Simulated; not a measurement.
**ZnS (P6_3mc): a single-point run**

Aim: a sound single-point run of ZnS (P6_3mc). The structure is shown as the input types it.

Program: an electronic-structure code. Level of theory: DFT PBE, scalar-relativistic, plane waves, PAW. These are calculated values, not measurements.

2 further runs of the same task are left out: 2 set aside as unsound or not needed. Runs told in other sessions of the task aren't counted.

### Step 1. The system as given

It takes space group P6_3mc (No. 186, hexagonal). The conventional cell has a = 2.692 Å, b = 2.692 Å, c = 4.413 Å, α = 90.00°, β = 90.00°, γ = 120.00°. Zn (site symmetry 3m) has 4 S at 1.65 Å in its first shell of neighbours. S (site symmetry 3m) has 4 Zn at 1.65 Å in its first shell of neighbours.

Coordinates:

```
Zn S
1.0
     2.69202    0.00000    0.00000
    -1.34601    2.33136    0.00000
     0.00000    0.00000    4.41306
Zn S
2 2
Direct
  0.33333 0.66667 0.00520
  0.66667 0.33333 0.50520
  0.33333 0.66667 0.37980
  0.66667 0.33333 0.87980
```

### Step 2. The calculation

File input.yaml:

```yaml
crystal:
  lattice:
    - [2.6920231, 0.0, 0.0]
    - [-1.34601155, 2.33136039, 0.0]
    - [0.0, 0.0, 4.41306297]
  atoms:
    - { symbol: Zn, position: [0.3333333333333, 0.6666666666667, 0.0052019376] }
    - { symbol: Zn, position: [0.6666666666667, 0.3333333333333, 0.5052019376] }
    - { symbol: S, position: [0.3333333333333, 0.6666666666667, 0.3797980624] }
    - { symbol: S, position: [0.6666666666667, 0.3333333333333, 0.8797980624] }
basis:
  ecutwfc: 420
  ecutrho_ratio: 4
kpoints:
  mp_grid: { grid: [10, 10, 6] }
hamiltonian:
  xc: pbe
scf:
  occupations: { method: gaussian, width: 0.05 }
  max_iter: 60
output:
  forces: true
  stress: true
```

Run with:

```console
> dft run input.yaml --threads 4 --pin off --max-ram 7168MiB --backend cpu --events-out ev --progress --plain --runs-dir out
```

What happens when this is run?

This run ends as converged. It gives a pressure of 756 GPa, which is large; a structure far from rest gives such values too, whatever the setting.

The structure was scaled down until the atoms press into each other. The shortest distance in the input is 1.65 Å, between atoms 1 (Zn) and 4 (S).

Fix: use the intended lattice or bond lengths.

One of the runs behind this, the PBE single point (4 atoms in its input), needed 20 s on 4 threads of Arm Neoverse V2, with a peak memory of 0.51 GiB. The host was shared with other jobs. The program was a development build.
